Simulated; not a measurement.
**Hf: the effect of target pressure**

The system is Hf.

```
Hf
1.0
     3.19670    0.00000    0.00000
    -1.59835    2.76842    0.00000
     0.00000    0.00000    5.05780
Hf
2
Direct
  0.66667 0.33333 0.75000
  0.33333 0.66667 0.25000
```

Alike in all runs:

| Property | Result |
| --- | --- |
| Program | unnamed code |
| Task | relaxation of cell and atoms |
| Functional | PBEsol |
| Potentials or basis | built-in PAW |
| Cutoff | 420 eV (not typed: the program's choice for these potentials) |
| k mesh | 10 × 10 × 5 |
| Occupations | fermi-dirac, width 0.05 eV |
| Spin | no spin polarisation |

Each run relaxes the cell or the atoms first.

```csv
target pressure,relaxed volume (Å³/atom)
0 GPa,?
2 GPa,21.20
5 GPa,20.70
10 GPa,19.97
20 GPa,18.78
30 GPa,17.83
```

Question: What does the run with target pressure 0 GPa give?

Answer: Relaxed volume 21.57 Å³/atom.

Worked out: In Murnaghan's law V^(-B') rises as a straight line in P. The other rows fit best with B' = 3.1, V0 = 21.56 Å³/atom and B0 = 116 GPa, which gives 21.56 Å³/atom at 0 GPa, against the run's 21.57.

Caveats: the plane-wave basis is chosen anew once the cell has moved, so the energies of steps on either side of that aren't comparable; the PAW data sets come from PBE, with cores solved anew for the run's functional, which leaves a small shift of forces and pressure; the volume moved by over 15 % (some runs).

Runs at the PBE level aren't shown here.

Time and hardware: 6 timed runs behind this (PBEsol cell relaxation; inputs of 2 atoms) needed 13 to 18 s of wall time each (median 14 s), on 2 threads of Intel Xeon Platinum 8488C (Sapphire Rapids). Launch command: `dft run input.yaml --threads 2 --pin off --max-ram 5632MiB --backend cpu --events-out ev --progress --plain --runs-dir out`. The hosts were shared, so the times are rough. The program was a development build.
